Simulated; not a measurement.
# SiO2: scans of the energy surface, part 3 of 3

The task, for SiO2: disturb the structure and relax it again.

DFT r2SCAN, scalar-relativistic, plane waves, PAW. Earlier steps stand in the parts before.

### Step 7. The disturbed cell, one point

Contents of input.yaml:

```yaml
crystal:
  lattice:
    - [4.9833800446, 0.0, 0.0]
    - [0.0, 4.9833800446, 0.0]
    - [0.0, 0.0, 6.9195427054]
  atoms:
    - { symbol: Si, position: [0.8026781992, 0.8060692906, 0.4973485254] }
    - { symbol: Si, position: [0.6927370092, 0.3007863032, 0.2489535701] }
    - { symbol: Si, position: [0.1926803255, 0.1938691343, -0.0005808335] }
    - { symbol: Si, position: [0.3030632957, 0.6940584266, 0.7448901037] }
    - { symbol: O, position: [0.2629311702, 0.3930519699, 0.8191728618] }
    - { symbol: O, position: [0.1102840389, 0.7574033151, 0.5686307399] }
    - { symbol: O, position: [0.7381973998, 0.6038895997, 0.3233678171] }
    - { symbol: O, position: [0.8941183697, 0.246280476, 0.0698685404] }
    - { symbol: O, position: [0.76138472, 0.1149151808, 0.4336572093] }
    - { symbol: O, position: [0.6086314223, 0.7346337184, 0.6789292095] }
    - { symbol: O, position: [0.2382005834, 0.8895516621, 0.935443836] }
    - { symbol: O, position: [0.3950934661, 0.2654909233, 0.1803184203] }
basis:
  ecutwfc: 500
kpoints:
  mp_grid: { grid: [4, 4, 4] }
hamiltonian:
  xc: r2scan
scf:
  occupations: { method: gaussian, width: 0.05 }
output:
  forces: true
  stress: true
  eigenvalues: true
```

The run is started by

```sh
> dft run input.yaml --threads 2 --pin off --max-ram 5120MiB --backend cpu --events-out ev --progress --plain --runs-dir out
```

The log of the run, cut to the lines that bear on the results:

```text
Warning: RAYON_NUM_THREADS=2 ignored (pool sized by the plan → 2); use --threads N
[...]
Pseudopotentials: kind: paw
Pseudopotential: Si, paw, valence charge 4, recommended cutoff 500 eV (meta_gga), Si.paw
Pseudopotential: O, paw, valence charge 6, recommended cutoff 500 eV (meta_gga), O.paw
Functional definition: r2SCAN
[...]
Crystal: 12 atoms, lattice volume = 171.840 Å³
[...]
  atom   5  O     -0.19526137    -0.81147484     0.37549891
  atom   6  O     -0.88390286     0.48883974    -0.79319437
  atom   7  O     -0.01584605     0.40944322    -0.34201634
  atom   8  O     -0.70230691    -0.13943345     0.25258312
[...]
--- Stress (GPa, compression-positive) ---
        2.165504       0.076850       0.751680
        0.076852      -0.058472      -0.698459
        0.751680      -0.698458      -1.056607
  P = ⅓ Tr σ = 0.3501 GPa (3.501 kbar)
--- Band table (eV; the first three rows and the last of 36) ---
[...]
```

Wall time 12 s (2 threads of Intel Xeon 6975P-C (Granite Rapids), shared host); peak memory 0.81 GiB.

### Step 8. Relaxation of the disturbed structure

Changes to input.yaml since step 7:

```diff
@@ -30 +30,9 @@
   eigenvalues: true
+  write_density: true
+  write_potential: true
+  elf: true
+  volumetric_format: npy
+relax:
+  adjacent_minimum: "off"
+  f_tol: 0.01
+  max_steps: 80
```

The run is started by

```sh
> dft run input.yaml --threads 2 --pin off --max-ram 5120MiB --backend cpu --events-out ev --progress --plain --runs-dir out
```

The log of the run, cut to the lines that bear on the results:

```text
Warning: output.stress: scf.convergence.dr2_threshold = 1e-7 eV (the SCF's general default) is looser than the 1.2e-9 eV advised for a printed stress (1e-10 eV for each atom of the cell: 12). What an SCF threshold leaves in a stress goes as its square root, and in the free energy as the [...]
Warning: RAYON_NUM_THREADS=2 ignored (pool sized by the plan → 2); use --threads N
[...]
[... 3 set-up lines as earlier in the session ...]
[...]
    - { symbol: O, position: [0.2621471573425623, 0.3913735721670457, 0.8189335474498114] }
    - { symbol: O, position: [0.10836909247177949, 0.7612520760262403, 0.5688691884613722] }
    - { symbol: O, position: [0.7378834750734281, 0.6086064659646335, 0.3189466628729062] }
    - { symbol: O, position: [0.8916185319259814, 0.23874083625160966, 0.06886000183980216] }
    - { symbol: O, position: [0.7621357549015707, 0.10862273213431374, 0.43106028354863374] }
    - { symbol: O, position: [0.6083670673866626, 0.73878672048246, 0.6811398848593048] }
    - { symbol: O, position: [0.2378637975613434, 0.8913616028071886, 0.9310752518776746] }
    - { symbol: O, position: [0.39162665569217087, 0.2612650763987707, 0.18112256746225813] }
```

It took 71 s on 2 threads of Intel Xeon 6975P-C (Granite Rapids), shared host; peak memory 0.94 GiB.

Step by step:

```
step  E - E(step 1) (eV/cell)  largest force component (eV/Å)
   1                   0.0000                          1.7752
   2                  -0.0754                          1.2460
   3                  -0.1648                          0.0197
   4                  -0.1649                          0.0196
   5                  -0.1649                          0.0012
```

Step 1 is the start.

Density in a lattice plane of the grid's cell (edges 4.98 and 6.92 Å, at 0.239 of the third edge), which holds O.

Ten even steps from ' ' (0.00 e/Å³) to '@' (7.11 e/Å³):
```
                                    
                                    
        ....                        
        ....                        
                                    
                                    
                                    
                                    
                                    
                                    
                        ........    
                        ....::..    
                          ....      
                                    
          ..--==--....              
          ::##@@##--..        ..    
..      ..::**%%**--..      ..----::
--..      ..----::..      ..--**%%##
--..        ..              --##@@##
::..                        ..--==--
```
Columns run along the first of these edges and rows up along the second, over one cell in 18 and 20 even steps from the bottom left corner. Atoms in the plane (fractional): O at (0.89, 0.07), O at (0.39, 0.18).

ELF in the same plane.

Ten even steps from '0' (0.00) to '9' (0.85):
```
631123321000168998
113678752000025653
025899874200001100
036889875200000000
035788875200000000
013567652000000000
000233310000000000
000000000001344420
000000000025678763
200000000147899986
310000000147999986
300001100037999986
100025553114799863
000158998631244421
100279999982001232
520279746995115887
862279857994269999
984169999862289757
995025887520389746
982110232100389999
```
Columns run along the first of these edges and rows up along the second, over one cell in 18 and 20 even steps from the bottom left corner. Atoms in the plane (fractional): O at (0.89, 0.07), O at (0.39, 0.18).

Both are smooth fields of the valence electrons: close to the nuclei they are not physical.

Outside the cores ELF peaks at 0.86 beside O, off the lines to its neighbours, 0.7 Å from O; 0.86 in the shell around O, 0.6 Å from O; 0.86 on the O–Si line, 0.7 Å from O.

### Step 9. Summary of results

What follows sums up all 3 parts. Changes of volume or cell count from the first structure of part 1.

| quantity | value |
| --- | --- |
| cost of the disturbance (test of stability by relaxation, step 3) | 308.4 meV/atom |
| end of the relaxation, from the reference (test of stability by relaxation, step 3) | +0.0 meV/atom |
| final space group (test of stability by relaxation, step 3) | P4_32_12 (tolerance 0.05 Å; reference P4_32_12) |
| volume change (test of stability by relaxation, step 3) | -0.24 % |
| cost of the disturbance (symmetry broken, then relaxed, step 6) | 13.7 meV/atom |
| end of the relaxation, from the reference (symmetry broken, then relaxed, step 6) | +0.0 meV/atom |
| final space group (symmetry broken, then relaxed, step 6) | P4_32_12 (tolerance 0.05 Å; reference P4_32_12) |

In words: Test of stability by relaxation, step 3: the relaxation returns to the undisturbed structure, within 1.5 meV/atom: a sign of a true local minimum against this disturbance. Symmetry broken, then relaxed, step 6: the relaxation returns to the undisturbed structure, within 1.5 meV/atom: a sign of a true local minimum against this disturbance.
